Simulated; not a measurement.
Geometry optimisation: input, command and trajectory.

```yaml
crystal:
  lattice:
    - [4.1796649506, 0.0, 0.0]
    - [0.0, 4.1796649506, 0.0]
    - [0.0, 0.0, 5.9599227148]
  atoms:
    - { symbol: In, position: [0.0, 0.0, 0.5] }
    - { symbol: Ga, position: [0.5, 0.5, 0.0] }
    - { symbol: As, position: [0.5, 0.0, 0.7698871176] }
    - { symbol: As, position: [0.0, 0.5, 0.2301128824] }
basis:
  ecutwfc: 500
kpoints:
  mp_grid: { grid: [8, 8, 6] }
hamiltonian:
  xc: r2scan
scf:
  occupations: { method: gaussian, width: 0.01 }
output:
  forces: true
  stress: true
  eigenvalues: true
relax:
  adjacent_minimum: "off"
  f_tol: 0.008
  max_steps: 50
  cell: { stress_tol: 0.08, p_target: -2.0 }
```

```bash
dft run input.yaml --threads 1 --pin off --max-ram 2560MiB --backend cpu --events-out ev --progress --plain --runs-dir out
```

Method: DFT r2SCAN, scalar-relativistic, plane waves, PAW.

Of 5 frames 4 are shown, positions in Å and forces in eV/Å; the SCF threshold varies from step to step. Steps run on the plane waves of an earlier cell, with a Pulay correction in the pressure. The basis is chosen afresh for the last frame, the zero of the energies, and at times for earlier ones too; energy and pressure can step there, also at an unchanged geometry. Where two frames share a geometry here, they differ by under 2 meV/atom and 0.3 GPa. The relaxation lowers the enthalpy F + PV at the target pressure, so the free energy itself can rise.

```xyz
4
Lattice="4.1797 0.0000 0.0000 0.0000 4.1797 0.0000 0.0000 0.0000 5.9599" Properties=species:S:1:pos:R:3:forces:R:3 pbc="T T T" step=1 free_energy_over_end_meV_per_atom=-3.77 pressure_GPa=-1.19
In    0.0000    0.0000    2.9800    0.0000    0.0000    0.0000
Ga    2.0898    2.0898    0.0000    0.0000    0.0000    0.0000
As    2.0898    0.0000    4.5885    0.0000    0.0000   -0.0162
As    0.0000    2.0898    1.3715    0.0000    0.0000    0.0162
4
Lattice="4.2025 0.0000 0.0000 0.0000 4.2025 0.0000 0.0000 0.0000 5.9916" Properties=species:S:1:pos:R:3:forces:R:3 pbc="T T T" step=2 free_energy_over_end_meV_per_atom=0.74 pressure_GPa=-2.11
In    0.0000    0.0000    2.9958    0.0000    0.0000    0.0000
Ga    2.1012    2.1012    0.0000    0.0000    0.0000    0.0000
As    2.1012    0.0000    4.6155    0.0000    0.0000   -0.0598
As    0.0000    2.1012    1.3761    0.0000    0.0000    0.0598
4
Lattice="4.2010 0.0000 0.0000 0.0000 4.2010 0.0000 0.0000 0.0000 5.9874" Properties=species:S:1:pos:R:3:forces:R:3 pbc="T T T" step=3 free_energy_over_end_meV_per_atom=0.18 pressure_GPa=-2.01
In    0.0000    0.0000    2.9937    0.0000    0.0000    0.0000
Ga    2.1005    2.1005    0.0000    0.0000    0.0000    0.0000
As    2.1005    0.0000    4.6052    0.0000    0.0000    0.0197
As    0.0000    2.1005    1.3823    0.0000    0.0000   -0.0197
4
Lattice="4.2009 0.0000 0.0000 0.0000 4.2009 0.0000 0.0000 0.0000 5.9858" Properties=species:S:1:pos:R:3:forces:R:3 pbc="T T T" step=5 free_energy_over_end_meV_per_atom=0.00 pressure_GPa=-2.00
In    0.0000    0.0000    2.9929    0.0000    0.0000    0.0000
Ga    2.1004    2.1004    0.0000    0.0000    0.0000    0.0000
As    2.1004    0.0000    4.6057    0.0000    0.0000    0.0000
As    0.0000    2.1004    1.3801    0.0000    0.0000    0.0000
```

Time: 6.4 min on 1 thread of AMD EPYC (Zen 3), on a shared host, peak memory 0.67 GiB.